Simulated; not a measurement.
YbAs under changes of volume

One of the cells (23.125 Å³/atom); the others are scaled copies at fixed shape and fractional positions:

```
Yb As
1.0
     0.00000    2.84900    2.84900
     2.84900    0.00000    2.84900
     2.84900    2.84900    0.00000
Yb As
1 1
Direct
  0.00000 0.00000 0.00000
  0.50000 0.50000 0.50000
```

* Program: an electronic-structure code
* Functional: BLYP
* Dispersion: D4
* Potentials or basis: built-in PAW
* Cutoff: 420 eV (not typed: the program's choice for these potentials)
* k mesh: 8 × 8 × 8
* Occupations: fermi-dirac, width 0.05 eV
* Spin: collinear spin, ferromagnetic start
* Starting moments: [1.0, 0.0] μB

```csv
volume (Å³/atom),energy over the lowest point (meV/atom),pressure (GPa)
21.737,51.29,7.7
22.200,31.78,5.9
22.662,17.36,4.2
23.125,?,?
23.587,1.89,1.3
24.050,0.00,0.1
24.512,1.52,-1.1
```

Question: What does the run at 23.125 Å³/atom give?

Answer: Energy over the lowest point 7.54 meV/atom; pressure 2.7 GPa.

Worked out: A Birch-Murnaghan fit of order 3 (a polynomial in V^(-2/3)) to the other rows has its minimum at 24.07 Å³/atom with B0 = V·E''(V) = 61 GPa and B' = 4.1. It gives 7.54 meV/atom at 23.125 Å³/atom, against the run's 7.54, and -dE/dV = 2.7 GPa, against 2.7.

Energies are extrapolated to zero smearing.

Caveats: without U or exact exchange the f levels are misplaced, which can close gaps and shift moments and volumes; pairwise dispersion overbinds metals, which lowers pressure and volume; the PAW data sets come from PBE, with cores solved anew for the run's functional, which leaves a small shift of forces and pressure; the starting moments weren't kept.

Time and hardware: 7 timed runs behind this (BLYP+D4 single point; inputs of 2 atoms) took 1.2 to 1.6 s of wall time each (median 1.5 s), on 2 threads of AMD EPYC 9B45 (Zen 5). Launch command: `dft run input.yaml --threads 2 --pin off --max-ram 5120MiB --backend cpu --events-out ev --progress --plain --runs-dir out`. The hosts were shared, so the times are rough. The program was a development build.
